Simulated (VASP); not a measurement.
The system is MgO2.

```
Mg O
1.0
     4.82861    0.00000    0.00000
     0.00000    4.82861    0.00000
     0.00000    0.00000    4.82861
Mg O
4 8
Direct
  0.00000 0.00000 0.00000
  0.50000 0.00000 0.50000
  0.50000 0.50000 0.00000
  0.00000 0.50000 0.50000
  0.58942 0.91058 0.08942
  0.91058 0.08942 0.58942
  0.08942 0.58942 0.91058
  0.41058 0.41058 0.41058
  0.58942 0.58942 0.58942
  0.91058 0.41058 0.08942
  0.08942 0.91058 0.41058
  0.41058 0.08942 0.91058
```

The cell is a database's computed one.

* Program: VASP 6.6.1
* Task: relaxation of cell and atoms
* Functional: revPBE
* Potentials or basis: VASP PAW PBE potentials, release 64 (Mg, O)
* Cutoff: 600 eV
* k mesh: 6 × 6 × 6
* Occupations: fermi-dirac, width 0.05 eV
* Spin: no spin polarisation

At the start: pressure 8.7 GPa; volume 9.38 Å³/atom.

Where does the relaxation end?

Over 5 steps the energy falls by 15.4 meV/atom and the volume is 9.99 Å³/atom (+6.4 %); space group Pa-3 (No. 205, to 0.05 Å).

The path:
```
step  energy change (eV)  largest force (eV/Å)  pressure (GPa)  volume (Å³)
   1              0.0000                0.1236            8.74       112.58
   2             -0.1482                0.5590           -2.07       121.13
   3             -0.1662                0.4034            0.37       118.89
   4             -0.1778                0.2719           -0.07       120.40
   5             -0.1853                0.0041            0.06       119.83
```

Final structure:
```
CELL_PARAMETERS angstrom
4.93006 0.00000 0.00000
0.00000 4.93006 0.00000
0.00000 0.00000 4.93006
ATOMIC_POSITIONS crystal
Mg 0.00000 0.00000 0.00000
Mg 0.50000 0.00000 0.50000
Mg 0.50000 0.50000 0.00000
Mg 0.00000 0.50000 0.50000
O 0.58867 0.91133 0.08867
O 0.91133 0.08867 0.58867
O 0.08867 0.58867 0.91133
O 0.41133 0.41133 0.41133
O 0.58867 0.58867 0.58867
O 0.91133 0.41133 0.08867
O 0.08867 0.91133 0.41133
O 0.41133 0.08867 0.91133
```

Caveat: the PAW data sets were made with another functional, which shifts forces and pressure a little.

Timing: the revPBE cell relaxation behind this (12 atoms in its input) took 11 min on one MPI rank of AMD EPYC 7R43 (Zen 3). The command was `mpirun -np 1 vasp_std > vasp.out`. The host was shared with other jobs, which can slow a run.
